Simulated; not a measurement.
# B2W: response to strain

Aim: deform B2W (equal xy, yz and zx engineering shear strains of -2 %) and compute stress, forces and field gradients with LAPW and PAW.

Program: an electronic-structure code. Level of theory: DFT LDA, scalar-relativistic. These are calculated values, not measurements.

4 further runs of the same task are left out: 4 that didn't finish. Runs told in other sessions of the task aren't counted.

## (1) The starting structure

The structure is hexagonal, space group P6/mmm (No. 191). The conventional cell has a = 3.020 Å, b = 3.020 Å, c = 3.050 Å, α = 90.00°, β = 90.00°, γ = 120.00°. Around B (site symmetry -6m2) lie 3 B at 1.74 Å and 6 W at 2.32 Å. Around W (site symmetry 6/mmm) lie 12 B at 2.32 Å.

Structure file:

```xyz
3
Lattice="3.0200 0.0000 0.0000 -1.5100 2.6154 0.0000 0.0000 0.0000 3.0500" Properties=species:S:1:pos:R:3 pbc="T T T"
B     0.0000    1.7436    1.5250
B     1.5100    0.8718    1.5250
W     0.0000    0.0000    0.0000
```

Atoms are numbered in the order of the input: B1, B2, W3.

## (2) The deformed structure

Space group P6/mmm before, P-1 after.

## (3) All-electron LAPW

input.yaml

```yaml
crystal:
  lattice:
    - [3.0200014205, -0.0302000142, -0.0302000142]
    - [-1.5361546898, 2.6304979567, -0.0110539724]
    - [-0.0305, -0.0305, 3.05]
  atoms:
    - { symbol: B, position: [0.3333333333, 0.6666666667, 0.5] }
    - { symbol: B, position: [0.6666666667, 0.3333333333, 0.5] }
    - { symbol: W, position: [0.0, 0.0, 0.0] }
kpoints:
  mp_grid: { grid: [14, 14, 12] }
  band_path:
    path:
      - [0.0, 0.0, 0.0]
      - [0.0, 0.0, 0.5]
      - [-0.5, 0.5, 0.0]
      - [0.0, 0.0, 0.0]
      - [0.0, -0.5, 0.0]
      - [-0.5, 0.0, 0.5]
      - [0.0, 0.0, 0.0]
      - [-0.5, 0.0, 0.0]
      - [0.0, -0.5, 0.5]
    npoints: 5
scf:
  occupations: { method: fermi_dirac, width: 0.05 }
hamiltonian:
  xc: lda
  pseudopotentials: { kind: all_electron, lapw: { basis_error: 0.0005 } }
output:
  forces: true
  stress: true
  eigenvalues: true
```

On the command line:

```bash
> dft run input.yaml --threads 1 --pin off --max-ram 4096MiB --backend cpu --events-out ev --progress --plain --runs-dir out
```

Standard output, cut to the lines that bear on the results:

```text
LAPW: plane waves up to 9.642 Å⁻¹, error target 5.0e-4 eV per atom; small_component_spin mean_spin; B in spheres of 0.864 Å, 5 of its electrons in bands, Dirac shells []; W in spheres of 1.302 Å, 44 of its electrons in bands, Dirac shells []
[...]
Pseudopotentials: kind: all_electron
Pseudopotential: B, LAPW, valence charge 5, Koelling and Harmon's equation, gaussian nucleus
Pseudopotential: W, LAPW, valence charge 44, Koelling and Harmon's equation, gaussian nucleus
Functional definition: SPW92
[...]
Crystal: 3 atoms, lattice volume = 24.083 Å³
Basis set: ecut = 354.24373381430314 eV, 381 PW (Γ), exchange–correlation at level 2
Bands: 33, of which v1, the nominal top of the filled ones, is band 27 counted from 1 (26 counted from 0)
Symmetry: 2 space group operations
Space group: P-1 (ITA 2), of the structure as read, at distance tolerance 2.9e-5 Å
k-points: 1180 of 2352
[...]
SCF iter   1: F=—  HF=-440289.563456 eV  |F-HF|=—  |Δ(HF+E_count)|=         —  Δρ=1.08e-1  dr2=4.64e0  ethr=8.60e-3  ⟨swp⟩=2.0  Hψ=250566  notcnv=0
[...]
the basis was enlarged: its passes take 54.5 KiB over the memory plan, 1 of 1 planned eigensolver slots
[...]
SCF iter   8: F=-440287.823743 eV  HF=-440287.823743 eV  |F-HF|=1.18e-8  |Δ(HF+E_count)|=   7.92e-9  Δρ=8.22e-6  dr2=1.19e-8  ethr=1.12e-10  ⟨swp⟩=3.0  Hψ=114398  notcnv=0
[...]
NSCF: frozen V_eff on 41 k-points
SCF converged after 8 iterations
Free energy (F): -440287.823743 eV
[...]
E sigma→0 (E₀):  -440287.818519 eV
Entropy (-TS):   -0.010448 eV (-3.483 meV/atom)
Fermi energy:    27.078819 eV
[...]
--- Forces (eV/Å), atoms counted from 1 ---
  atom   1  B     -0.05730935     0.00244236    -0.00930956
  atom   2  B      0.05730935    -0.00244236     0.00930956
  atom   3  W      0.00000000     0.00000000     0.00000000
[...]
--- Stress (GPa, compression-positive) ---
       17.242251       4.356155       4.730845
        4.356155      17.164364       4.695283
        4.730845       4.695283      33.660148
  P = ⅓ Tr σ = 22.6889 GPa (226.889 kbar)
--- Band table (eV; the first three rows and the last of 1180) ---
[...]
```

Run time: 4 min. Hardware: 1 thread of AMD EPYC 7R43 (Zen 3), shared host; peak memory 3.3 GiB.

This run gives: pressure 22.69 GPa; no gap; largest force 0.058 eV/Å.

## (4) PAW on the default files

input.yaml

```yaml
crystal:
  lattice:
    - [3.0200014205, -0.0302000142, -0.0302000142]
    - [-1.5361546898, 2.6304979567, -0.0110539724]
    - [-0.0305, -0.0305, 3.05]
  atoms:
    - { symbol: B, position: [0.3333333333, 0.6666666667, 0.5] }
    - { symbol: B, position: [0.6666666667, 0.3333333333, 0.5] }
    - { symbol: W, position: [0.0, 0.0, 0.0] }
kpoints:
  mp_grid: { grid: [14, 14, 12] }
scf:
  occupations: { method: fermi_dirac, width: 0.05 }
hamiltonian:
  xc: lda
  pseudopotentials: { kind: paw }
output:
  forces: true
  stress: true
  eigenvalues: true
  efg: { contact_densities: true }
```

On the command line:

```bash
> dft run input.yaml --threads 1 --pin off --max-ram 4096MiB --backend cpu --events-out ev --progress --plain --runs-dir out
```

Standard output, cut to the lines that bear on the results:

```text
W: output.efg is read without spin–orbit coupling, which moves field gradients at and beside such atoms by some per cent and up to a factor of two; PAW files take it under magnetization.noncollinear and magnetization.spin_orbit
[...]
Pseudopotentials: kind: paw
Pseudopotential: B, paw, valence charge 3, recommended cutoff 420 eV (normal)
Pseudopotential: W, paw, valence charge 14, recommended cutoff 420 eV (normal)
[... 1 set-up line as earlier in the session ...]
[...]
Crystal: 3 atoms, lattice volume = 24.083 Å³
Basis set: ecut = 420 eV, 451 PW (Γ)
Bands: 14, of which v1, the nominal top of the filled ones, is band 10 counted from 1 (9 counted from 0)
[... 2 set-up lines as earlier in the session ...]
k-points: 1180 of 2352
[...]
--- Stress (GPa, compression-positive) ---
       17.404383       4.362315       4.753561
        4.362315      17.326954       4.717859
        4.753561       4.717859      33.896747
  P = ⅓ Tr σ = 22.8760 GPa (228.760 kbar)
--- PAW observables at the nuclei: V_zz in 10²¹ V/m², potentials from the cell's mean, atoms counted from 1 ---
  atom   1  B  V_zz =    -0.214254   η = 0.3453   by run symmetry: allowed
            electrostatic potential = -341.701719 V   contact ρ = 475.012682 e/Å³
  atom   2  B  V_zz =    -0.214254   η = 0.3453   by run symmetry: allowed
            electrostatic potential = -341.701719 V   contact ρ = 475.012682 e/Å³
  atom   3  W  V_zz =    -9.780377   η = 0.5275   by run symmetry: allowed
            electrostatic potential = -14819.188994 V   contact ρ = 8788578.662902 e/Å³
--- Band table (eV; the first three rows and the last of 1180) ---
  k-point 0: bands = ["-52.4889", "-16.8622", "-16.6063", "-16.5694", "5.9628", "16.1583", "16.3710", "16.4716", "18.8893", "22.8795", "22.9443", "25.8663", "25.8877", "25.9300"]
[...]
```

It took 16 s on 1 thread of AMD EPYC 7R43 (Zen 3), shared host; peak memory 0.71 GiB.

Result: pressure 22.88 GPa; no gap; largest force 0.059 eV/Å; Vzz B1 -0.21 (η = 0.35), W3 -9.78 (η = 0.53) (10²¹ V/m²).

## (5) Side by side

Stress (GPa, compression positive):

| method | xx | yy | zz | yz | xz | xy |
| --- | --- | --- | --- | --- | --- | --- |
| LAPW | 17.24 | 17.16 | 33.66 | 4.70 | 4.73 | 4.36 |
| PAW | 17.40 | 17.33 | 33.90 | 4.72 | 4.75 | 4.36 |

Forces (eV/Å):

| atom | LAPW x | LAPW y | LAPW z | PAW x | PAW y | PAW z |
| --- | --- | --- | --- | --- | --- | --- |
| B1 | -0.057 | 0.002 | -0.009 | -0.058 | 0.002 | -0.009 |
| B2 | 0.057 | -0.002 | 0.009 | 0.058 | -0.002 | 0.009 |
| W3 | 0.000 | 0.000 | 0.000 | 0.000 | 0.000 | 0.000 |

```
method  pressure (GPa)  largest force (eV/Å)  Vzz B1 (10²¹ V/m²)  Vzz W3 (10²¹ V/m²)  SCF cycles, by the record's count
  LAPW           22.69                 0.058                   –                   –                                  8
   PAW           22.88                 0.059               -0.21               -9.78                                  6
```

## (6) Outcome

```
                                 quantity                      value
                                 pressure  LAPW 22.69, PAW 22.88 GPa
largest shear or deviatoric stress (LAPW)                  10.97 GPa
```

In words: The largest part of the stress beyond the pressure is 10.97 GPa in size, in the zz component; the atoms are carried along and not relaxed. No run of the undeformed cell stands beside it, so pressure and stress hold what the given cell had before the change, as far as its symmetry allows. PAW: stress within 0.24 GPa of LAPW, forces within 1 meV/Å. Spin-orbit coupling is left out, though the cell holds W; in elements this heavy it can shift bands and gaps by tenths of an eV.
